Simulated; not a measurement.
# Ta₅Si₃: what a change does to the field gradients

Base: a structure deposited in the COD whose atoms were relaxed with PBE, the cell held.

```xyz
16
Lattice="-3.2585 3.2585 5.9365 3.2585 -3.2585 5.9365 3.2585 3.2585 -5.9365" Properties=species:S:1:pos:R:3 pbc="T T T"
Ta    1.0729    4.3314    1.7851
Ta    2.1856    1.0729    1.7851
Ta    2.1856   -1.0729    7.7216
Ta    1.0729    2.1856    7.7216
Ta    1.0729    2.1856    4.1514
Ta    2.1856   -1.0729    4.1514
Ta    2.1856    1.0729   -1.7851
Ta    1.0729    4.3314   -1.7851
Ta    0.0000    0.0000    0.0000
Ta    0.0000    0.0000    5.9365
Si    0.0000    0.0000    2.9683
Si    0.0000    0.0000    8.9047
Si   -0.8480    2.4105    5.9365
Si    0.8480    2.4105    0.0000
Si    4.1065    0.8480    0.0000
Si    2.4105    0.8480    5.9365
```

Sites (sets of like atoms) are named by element and the number of their first atom in this list.

Method: Kohn–Sham DFT, PBE, plane waves and PAW, scalar-relativistic, 420 eV cutoff, Γ-centred 8×8×8 k-points, Fermi–Dirac smearing 0.05 eV.

Problem. Variant: z stretched by 2 %, ions relaxed. What happens to the gradients (10²¹ V/m²)?

Solution. 

| site | atoms | V_zz base | η base | V_zz variant | η variant |
| --- | --- | --- | --- | --- | --- |
| Ta1 | 1, 2, 3, 4, 5, … | -9.27 | 0.76 | -8.16 | 0.73 |
| Ta9 | 9, 10 | 12.54 | 0.00 | 15.24 | 0.00 |
| Si11 | 11, 12 | 1.95 | 0.00 | 2.24 | 0.00 |
| Si13 | 13, 14, 15, 16 | 2.27 | 0.67 | 2.22 | 0.83 |

The largest change of V_zz is on Ta9, from 12.54 to 15.24. In per cent, |V_zz| changes by -12 to +22 on Ta, -2 on Si (all sites that start above 2). Where |V_zz| stays above 0.1, η moves most on Si13, from 0.67 to 0.83.

With no gap above 0.1 eV, as in a metal, the gradients converge slowly in k; expect changes of a tenth or more on a denser mesh. Without spin–orbit coupling the gradients at and beside Ta can be off by some per cent, at some sites by more. With these PAW files V_zz is typically within 2 to 3 % of all-electron values, but misses above 10 % occur on Ta.

Cost: of two timed runs behind this (inputs of 16 atoms), the shorter took 55 s of wall time and the longer 63 s, on 4 threads of Intel Xeon Platinum 8488C (Sapphire Rapids). Launch command: `dft run input.yaml --threads 4 --pin off --max-ram 8192MiB --backend cpu --events-out ev --progress --plain --runs-dir out`. The hosts were shared with other jobs. The program was a development build.
